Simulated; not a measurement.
# Equation of state of YbAs

```
Yb As
1.0
     0.00000    2.84900    2.84900
     2.84900    0.00000    2.84900
     2.84900    2.84900    0.00000
Yb As
1 1
Cartesian
  0.0000 0.0000 0.0000
  2.8490 2.8490 2.8490
```

The cell is COD entry 9008770, as deposited and not checked against the literature; nothing was relaxed.

Where the f shell is localised, expect the real compound to differ from this run without U.

Spin–orbit coupling is left out, though it moves levels of the heavy atoms by tenths of an eV or more.

Methods: DFT, PBE, all-electron LAPW, scalar-relativistic; DFT, PBE, PAW with the program's default frozen-core files, scalar-relativistic.

For LAPW: a Γ-centred 10×10×10 k mesh, Fermi–Dirac smearing of 0.05 eV, basis error target 1 meV/atom, no spin polarisation. PAW takes a cutoff of 420 eV at this cell. The runs share mesh, smearing and spin set-up. Plane-wave (PAW) pressures include the program's estimate of the Pulay term.

The cell above is scaled evenly, with fractional coordinates and shape held.

| V/V(cell) | V (Å³/atom) | P, LAPW (GPa) | P, PAW (GPa) | free energy over the lowest listed, PAW (meV/atom) |
| --- | --- | --- | --- | --- |
| 0.9405 | 21.749 | 8.66 | 8.66 | 66.6 |
| 0.9700 | 22.431 | 6.00 | 6.00 | 35.6 |
| 1.0000 | 23.125 | 3.67 | 3.67 | 14.7 |
| 1.0300 | 23.819 | 1.66 | 1.66 | 3.3 |
| 1.0600 | 24.512 | -0.08 | -0.08 | 0.0 |

Question: What do Birch–Murnaghan fits to the pressures give?

Answer: LAPW: V0 = 24.48 Å³/atom, B0 = 58 GPa, B0′ = 4.1; PAW: V0 = 24.48 Å³/atom, B0 = 58 GPa, B0′ = 4.1.

PAW's V0 lies 0.00 % from the all-electron value and its B0 0.1 %. Symmetry fixes shape and coordinates here, so this is the relaxed modulus.

Time and hardware: 10 timed runs behind this (inputs of 2 atoms) needed 3.1 to 20 s of wall time each (median 12 s), on one thread (processor not recorded). The program was a development build.
